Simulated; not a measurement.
Here is a calculation.

Contents of input.yaml:

```yaml
crystal:
  lattice:
    - [4.314, 0.0, 0.0]
    - [-2.157, 3.7360335919, 0.0]
    - [0.0, 0.0, 5.512]
  atoms:
    - { symbol: Au, position: [0.0, 0.0, 0.5] }
    - { symbol: Au, position: [0.0, 0.0, 0.0] }
    - { symbol: Sn, position: [0.6666666667, 0.3333333333, 0.75] }
    - { symbol: Sn, position: [0.3333333333, 0.6666666667, 0.25] }
hamiltonian:
  xc: pbesol
  pseudopotentials: { kind: paw }
kpoints:
  mp_grid: { grid: [7, 7, 5] }
  band_path:
    path:
      - [[0.0, 0.0, 0.0], [0.5, 0.0, 0.0], [0.3333333333, 0.3333333333, 0.0], [0.0, 0.0, 0.0], [0.0, 0.0, 0.5], [0.5, 0.0, 0.5], [0.3333333333, 0.3333333333, 0.5], [0.0, 0.0, 0.5]]
      - [[0.5, 0.0, 0.5], [0.5, 0.0, 0.0]]
      - [[0.3333333333, 0.3333333333, 0.0], [0.3333333333, 0.3333333333, 0.5]]
    npoints: 14
scf:
  occupations: { method: fermi_dirac, width: 0.05 }
  n_extra_bands: 10
output:
  forces: true
  stress: true
  eigenvalues: true
  fatbands: false
```

Potentials or basis: built-in PAW.

Command:

```sh
$ dft run input.yaml --threads 2 --pin off --max-ram 5632MiB --backend cpu --events-out ev --progress --plain --runs-dir out
```

**Question.** Predict the pressure.

**Answer.** 1.5 GPa.

**Question.** What does it give for the band gap on the k mesh?

**Answer.** None (metal or under the smearing width).

Levels at the corners of the path, in eV from the Fermi level:
| point | band 31 | band 32 | band 33 | band 34 | band 35 | band 36 |
| --- | --- | --- | --- | --- | --- | --- |
| Γ | -0.77 | 0.95 | 0.95 | 2.94 | 3.16 | 3.45 |
| M | -2.11 | -1.86 | -1.80 | -1.01 | 0.91 | 3.74 |
| K | -3.75 | -1.27 | -0.14 | -0.14 | 1.09 | 1.09 |
| Γ | -0.77 | 0.95 | 0.95 | 2.94 | 3.16 | 3.45 |
| A | 0.20 | 0.20 | 2.68 | 2.68 | 2.68 | 2.68 |
| L | -3.85 | -3.85 | 0.63 | 0.63 | 1.77 | 1.77 |
| H | -3.19 | -3.19 | -2.22 | -2.22 | 5.17 | 5.17 |
| A | 0.20 | 0.20 | 2.68 | 2.68 | 2.68 | 2.68 |
| L | -3.85 | -3.85 | 0.63 | 0.63 | 1.77 | 1.77 |
| M | -2.11 | -1.86 | -1.80 | -1.01 | 0.91 | 3.74 |
| K | -3.75 | -1.27 | -0.14 | -0.14 | 1.09 | 1.09 |
| H | -3.19 | -3.19 | -2.22 | -2.22 | 5.17 | 5.17 |

Caveat: spin-orbit coupling is left out, which moves the levels of the heavy elements; the PAW data sets come from PBE, with cores solved anew for the run's functional, which leaves a small shift of forces and pressure.

Timing: the PBEsol band structure behind this (4 atoms in its input) took 8 s (wall time) on 2 threads of Intel Xeon Platinum 8488C (Sapphire Rapids), with a peak memory of 0.56 GiB. The host was shared with other jobs. The program was a development build.
